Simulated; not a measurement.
# CaC2: computed properties

Theory: DFT PBE, scalar-relativistic, plane waves, PAW.

Cutoff 420 eV; k points 10×10×10 on the computed 3-atom cell (Γ-centred); Gaussian smearing, width 0.02 eV; no spin polarisation.

The structure is relaxed at this level of theory with its symmetry kept. Whether it is the stable form of this composition wasn't checked.

Symmetry: I4/mmm, No. 139, tetragonal system. Conventional cell: a = 3.890 Å, b = 3.890 Å, c = 6.392 Å, α = 90.00°, β = 90.00°, γ = 90.00°. Ca (site symmetry 4/mmm) is surrounded by 10 C at 2.57 to 2.82 Å. C (site symmetry 4mm) is surrounded by 1 C at 1.26 Å.

```json
{"Volume per atom": "16.12 Å³", "Formation energy from the elements' standard states (uncorrected)": "+0.014 eV/atom", "Kohn–Sham band gap": "1.36 eV", "Löwdin character of the top 1 eV of the valence band": "C 2p 71 %, C 2s 19 %, unprojected 6 %"}
```

Cost: 1 run of about 0.61 core-minutes, on Arm Neoverse V1 (shared hosts).